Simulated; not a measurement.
# TmB2 (P6/mmm): further runs

One crystal, TmB2, is run at these levels: LDA, PBE, PBEsol, RPBE; tasks: band structure.

Program: an electronic-structure code. These are calculated values, not measurements. Logs are shortened: lines on timing, memory, paths and dates and some standing lists are left out, and cuts for length are marked.

**1. The crystal as given**

It takes space group P6/mmm (No. 191, hexagonal). The conventional cell has a = 3.257 Å, b = 3.257 Å, c = 3.747 Å, α = 90.00°, β = 90.00°, γ = 120.00°. Tm (site symmetry 6/mmm) is surrounded by 12 B at 2.65 Å. B (site symmetry -6m2) is surrounded by 3 B at 1.88 Å.

**2. Band structure, LDA, collinear spin, ferromagnetic start**

File input.yaml:

```yaml
crystal:
  lattice:
    - [3.2573, 0.0, 0.0]
    - [-1.62865, 2.8209045477, 0.0]
    - [0.0, 0.0, 3.7473]
  atoms:
    - { symbol: Tm, position: [0.0, 0.0, 0.0], spin: 2.0 }
    - { symbol: B, position: [0.6666666667, 0.3333333333, 0.5] }
    - { symbol: B, position: [0.3333333333, 0.6666666667, 0.5] }
hamiltonian:
  xc: lda
  pseudopotentials: { kind: paw }
magnetization:
  spin_polarized: true
kpoints:
  mp_grid: { grid: [7, 7, 5] }
  band_path:
    path:
      - [[0.0, 0.0, 0.0], [0.5, 0.0, 0.0], [0.3333333333, 0.3333333333, 0.0], [0.0, 0.0, 0.0], [0.0, 0.0, 0.5], [0.5, 0.0, 0.5], [0.3333333333, 0.3333333333, 0.5], [0.0, 0.0, 0.5]]
      - [[0.5, 0.0, 0.5], [0.5, 0.0, 0.0]]
      - [[0.3333333333, 0.3333333333, 0.0], [0.3333333333, 0.3333333333, 0.5]]
    npoints: 14
scf:
  occupations: { method: fermi_dirac, width: 0.05 }
  n_extra_bands: 7
output:
  forces: true
  stress: true
  eigenvalues: true
  fatbands: true
```

Potentials or basis: built-in PAW.

Launch:

```console
$ dft run input.yaml --threads 2 --pin off --max-ram 5632MiB --backend cpu --events-out ev --progress --plain --runs-dir out
```

The log of the run:

```text
Warning: where this run starts from atoms, the 4f shell of Tm (site 0, from 0) starts with a moment of 1.50 μB, by Hund's first rule and in the place of the 2.00 μB that the deck gives it, the electrons of either spin spread evenly over its orbitals. The first iterations hold it so, then one of them chooses the order of the orbitals in the run's own bands; that SCF has its whole band count from the start. To start from spheres of the given moment, with no order chosen, type scf.initial_density.shell_occupations: []
Warning: RAYON_NUM_THREADS=2 ignored (pool sized by the plan → 2); use --threads N
Tm: projections on atomic orbitals take those of the free atom [Kr 4d10] 4f13 5s2 5p6 5d0 6s2, of charge +0.00 (hamiltonian.pseudopotentials.projection_atoms); the dataset's partial waves leave at most 2.0e-4 of an orbital's norm unspanned inside its sphere
scf.n_extra_bands = 7 over 15 filled bands (N_el = 29.0): the run solves 22 bands
Engine: dft, aarch64-unknown-linux-gnu
Pseudopotentials: kind: paw
Pseudopotential: Tm, paw, valence charge 23, recommended cutoff 420 eV (normal), Tm.paw
Pseudopotential: B, paw, valence charge 3, recommended cutoff 420 eV (normal), B.paw
Functional definition: SPW92
  exchange = slater_x
  correlation = pw_c
Crystal: 3 atoms, lattice volume = 34.432 Å³
Basis set: ecut = 420 eV, 709 PW (Γ)
Bands: 22, of which v1, the nominal top of the filled ones, is band 15 counted from 1 (14 counted from 0)
Symmetry: 24 space group operations
Space group: P6/mmm (ITA 191), of the structure as read, at distance tolerance 3.3e-5 Å
Magnetic group: BNS 191.233 (UNI 1463), of the structure as read, at distance tolerance 3.3e-5 Å
k-points: 24 of 245
Non-local potential: Tm, projectors of the file, l = 0: 3, l = 1: 2, l = 2: 2, l = 3: 3
Non-local potential: B, projectors of the file, l = 0: 2, l = 1: 2, l = 2: 1
PAW form: soft (Blöchl's): semilocal exchange-correlation on the pseudo side does not see the compensation charge
PAW frozen core: Tm, regenerated for the run's functional, and the local potential with it (the file was generated under x = pbe(κ = 0.804, μ = 0.2195149727645171), c = pbe(β = 0.06672455060314922))
PAW frozen core: B, regenerated for the run's functional, and the local potential with it (the file was generated under x = pbe(κ = 0.804, μ = 0.2195149727645171), c = pbe(β = 0.06672455060314922))
PAW one-centre angular grid: Tm, 590 points (default); XC on 64 Gauss nodes
PAW one-centre angular grid: B, 110 points (default); XC on 64 Gauss nodes
Initial density: superposition of atomic densities (chi_scale 0.1, normalization cell, long waves kept (reshape's long-wave potential 0.00 eV rms))
Initial wavefunctions: pseudopotential atomic-orbital guess
Functional: x = slater, c = lda
SCF iter   1: F=—  HF=-12986.088206 eV  |F-HF|=—  |Δ(HF+E_count)|=         —  Δρ=4.50e-2 (↑4.43e-2 ↓4.50e-2)  dr2=2.48e0  dr2_m=1.71e-3  M=1.467 μB ∫|m|=1.510 μB  β_m=0.30  ethr=3.10e-3  ⟨swp⟩=6.0  Hψ=5773  notcnv=0  defer=2
preconditioner: auto → none  [metal: Δε(μ)=0.010 eV  Ē_g=11.967 eV  σ=0.050 eV  W_gap=0.05  n_scr=8 (ndim 8)  ℏωp=32.9 eV  f_vac=0.000  D(μ)=15.90/eV (n_scr^D=442)  sad-step TF]
SCF iter   2: F=—  HF=-12984.196521 eV  |F-HF|=—  |Δ(HF+E_count)|=    1.89e0  Δρ=2.51e-2 (↑2.51e-2 ↓2.43e-2)  dr2=9.41e-1  dr2_m=7.36e-4  M=1.468 μB ∫|m|=1.505 μB  β_m=0.43  ethr=3.10e-3  ⟨swp⟩=3.2  Hψ=2332  notcnv=0  defer=60
SCF iter   3: F=—  HF=-12983.664058 eV  |F-HF|=—  |Δ(HF+E_count)|=   5.32e-1  Δρ=1.73e-2 (↑1.14e-2 ↓1.73e-2)  dr2=1.37e-1  dr2_m=4.12e-3  M=1.554 μB ∫|m|=1.571 μB  β_m=0.43  ethr=3.10e-3  ⟨swp⟩=3.7  Hψ=2299  notcnv=0  defer=68
[... 3 lines left out ...]
iteration 5: the lowest order of the open f orbitals that was found in this iteration's bands is taken; no other order was found there
[... 11 lines left out ...]
SCF iter  15: F=—  HF=-12983.326703 eV  |F-HF|=—  |Δ(HF+E_count)|=   5.69e-7  Δρ=1.50e-5 (↑2.20e-6 ↓1.50e-5)  dr2=4.98e-8  dr2_m=1.90e-8  M=1.563 μB ∫|m|=1.595 μB  β_m=0.92  ethr=1.63e-9  ⟨swp⟩=2.7  Hψ=1980  notcnv=0  defer=68
SCF iter  16: F=—  HF=-12983.326703 eV  |F-HF|=—  |Δ(HF+E_count)|=   1.04e-7  Δρ=2.62e-6 (↑1.06e-6 ↓2.62e-6)  dr2=6.36e-10  dr2_m=5.56e-10  M=1.563 μB ∫|m|=1.595 μB  β_m=0.96  ethr=1.72e-10  ⟨swp⟩=3.1  Hψ=2336  notcnv=0  defer=68
SCF iter  17: F=-12983.326703 eV  HF=-12983.326703 eV  |F-HF|=1.12e-8  |Δ(HF+E_count)|=  7.39e-10  Δρ=6.73e-6 (↑5.98e-7 ↓6.73e-6)  dr2=1.02e-8  dr2_m=3.49e-9  M=1.563 μB ∫|m|=1.595 μB  ethr=2.19e-12  ⟨swp⟩=9.6  Hψ=5616  notcnv=0
SCF 1 converged in 17 iterations: F = -12983.326703 eV  dr2 = 1.02e-8
NSCF: frozen V_eff on 129 k-points
SCF converged after 17 iterations
Magnetization: 1.5626 μB (15.2813 up, 13.7187 down)
Absolute magnetization: 1.5941 μB (∫|ρ↑−ρ↓|, with the PAW one-centre terms)
Spin contamination: 0.0525 ħ² per cell (⟨S²⟩ above its minimum at these occupations)
Per-site moments (μB) at R_I (Å): [(1.5078977819025128, 1.095048211082526), (0.020263339064593006, 0.7757487506239696), (0.020263339064592992, 0.7757487506239696)]
Free energy (F): -12983.326703 eV
Harris-Foulkes:  -12983.326703 eV  (|F-HF|=1.12e-8)
Internal energy: -12983.230249 eV  (E = F + TS)
E sigma→0 (E₀):  -12983.278476 eV
Entropy (-TS):   -0.096454 eV (-32.151 meV/atom)
Fermi energy:    14.223896 eV
--- Per-component energies (eV) ---
  E_band       = 133.718971
  E_kinetic    = 464.365486
  E_local      = -5782.720465  (includes V_loc(G=0)·N_el)
  E_nonlocal   = 1484.082632
  E_hartree    = 2433.249822
  E_xc         = -235.735354
  E_vxc        = -280.351538  (∫ρ·V_xc dr)
  E_paw        = -7455.468500  (= ΣΔE_a)
  E_vpaw       = -618.166702  (= ΣTr[D̂ρ^β])
  E_aug_tail   = -0.000030  (compensation charges beyond the density's cutoff)
  E_ewald      = -3893.123284
  E_core_change = 2.119442  (= ΣΔE_core)
  E_smearing   = -0.096454  (= −TS)
  E_closure    = -0.000000  (closes the sum)
  Σ components = -12983.326703   (vs F -12983.326703, Δ=0.00e0)
--- Forces (eV/Å), atoms counted from 1 ---
  atom   1  Tm     0.00000000    -0.00000000     0.00000000
  atom   2  B      0.00000000     0.00000000     0.00000000
  atom   3  B      0.00000000    -0.00000000     0.00000000
  max |Σ_I F_I| component: 7.40e-17 eV/Å
--- Stress (GPa, compression-positive) ---
      -10.668862      -0.000000       0.000000
        0.000000     -10.668862       0.000000
        0.000000       0.000000      -2.947229
  P = ⅓ Tr σ = -8.0950 GPa (-80.950 kbar)
--- Band table (eV; the first three rows and the last of 48) ---
  k-point 0 ↑: bands = ["-35.4485", "-8.6237", "-8.1515", "-8.1515", "3.3140", "12.3009", "12.6460", "12.8385", "12.8385", "12.9710", "12.9710", "13.1540", "13.6071", "13.6071", "13.8244", "13.8615", "20.4132", "20.7092", "20.7092", "20.8431", "20.8431", "21.2975"]
  k-point 1 ↑: bands = ["-35.4461", "-8.7394", "-8.1445", "-8.1445", "3.8642", "11.0634", "12.6459", "12.7104", "12.7104", "12.8077", "12.9949", "12.9949", "13.1541", "14.0287", "14.0287", "16.0382", "18.7465", "18.7465", "19.7893", "19.7893", "20.5152", "22.2422"]
  k-point 2 ↑: bands = ["-35.4422", "-8.9179", "-8.1332", "-8.1332", "5.0561", "9.1151", "12.5974", "12.5974", "12.6458", "12.7265", "13.0399", "13.0399", "13.1542", "14.8118", "14.8118", "17.5084", "17.5084", "18.0447", "18.3193", "18.3193", "20.7567", "21.7889"]
  k-point 23 ↓: bands = ["-34.7631", "-8.5277", "-8.2628", "-8.2109", "6.9301", "8.2541", "10.9540", "13.3867", "13.6633", "13.9512", "14.0063", "14.0200", "14.1344", "14.1621", "14.1848", "14.2722", "21.0647", "21.7700", "22.5633", "22.6689", "23.5693", "24.2955"]
```

Wall time 8.1 s (2 threads of Arm Neoverse V1, shared host); peak memory 0.34 GiB.

Results:

| Quantity | Value |
| --- | --- |
| Free energy | -12983.3267 eV |
| Pressure | -8.1 GPa |
| Band gap on the k mesh | none (metal or under the smearing width) |
| Net moment | 1.56 μB per cell |
| Absolute moment | 1.59 μB per cell |
| Site moments | Tm +1.51; B +0.02 μB |

Stress tensor (GPa, compression positive):
```
-10.67   0.00   0.00
  0.00 -10.67   0.00
  0.00   0.00  -2.95
```

Levels at the corners of the path, in eV from the Fermi level:
Spin up:
```
point  band 12  band 13  band 14  band 15  band 16  band 17  band 18  band 19  band 20  band 21
    Γ    -1.07    -0.62    -0.62    -0.40    -0.36     6.19     6.49     6.49     6.62     6.62
    M    -1.30    -1.26    -1.20    -0.54    -0.13     3.65     5.58     7.03     8.00     8.74
    K    -1.25    -1.24    -1.24    -0.15    -0.15     4.09     4.09     6.36    11.20    11.20
    Γ    -1.07    -0.62    -0.62    -0.40    -0.36     6.19     6.49     6.49     6.62     6.62
    A    -1.18    -1.07     0.77     0.77     3.12     3.12     3.81     3.81     4.21     6.60
    L    -1.29    -1.28    -1.26    -1.17    -0.20     5.46     6.46     8.82     9.40     9.53
    H    -1.29    -1.25    -1.25    -0.59    -0.59     6.74     8.32     8.93     8.93     9.23
    A    -1.18    -1.07     0.77     0.77     3.12     3.12     3.81     3.81     4.21     6.60
    L    -1.29    -1.28    -1.26    -1.17    -0.20     5.46     6.46     8.82     9.40     9.53
    M    -1.30    -1.26    -1.20    -0.54    -0.13     3.65     5.58     7.03     8.00     8.74
    K    -1.25    -1.24    -1.24    -0.15    -0.15     4.09     4.09     6.36    11.20    11.20
    H    -1.29    -1.25    -1.25    -0.59    -0.59     6.74     8.32     8.93     8.93     9.23
```
Spin down:
```
point  band 11  band 12  band 13  band 14  band 15  band 16  band 17  band 18
    Γ    -0.23    -0.23    -0.17    -0.17    -0.05     0.42     6.29     6.61
    M    -0.22    -0.07    -0.07    -0.04    -0.01     0.27     3.80     5.72
    K    -0.23    -0.23    -0.03    -0.01     0.39     0.39     4.21     4.21
    Γ    -0.23    -0.23    -0.17    -0.17    -0.05     0.42     6.29     6.61
    A    -0.13    -0.13    -0.05     1.13     1.13     3.22     3.22     3.91
    L    -0.24    -0.21    -0.14    -0.08    -0.01     0.20     5.57     6.60
    H    -0.21    -0.21    -0.10    -0.10    -0.05    -0.03     6.86     8.47
    A    -0.13    -0.13    -0.05     1.13     1.13     3.22     3.22     3.91
    L    -0.24    -0.21    -0.14    -0.08    -0.01     0.20     5.57     6.60
    M    -0.22    -0.07    -0.07    -0.04    -0.01     0.27     3.80     5.72
    K    -0.23    -0.23    -0.03    -0.01     0.39     0.39     4.21     4.21
    H    -0.21    -0.21    -0.10    -0.10    -0.05    -0.03     6.86     8.47
```

Caveat: the magnetic or orbital state may not be the lowest; spin-orbit coupling is left out, which moves the levels of the heavy elements; without U or exact exchange the f levels are misplaced, which can close gaps and shift moments and volumes; the PAW data sets come from PBE, with cores solved anew for the run's functional, which leaves a small shift of forces and pressure. The state reached can hang on the start; a lower one may exist.

[end of part 1 of 2]
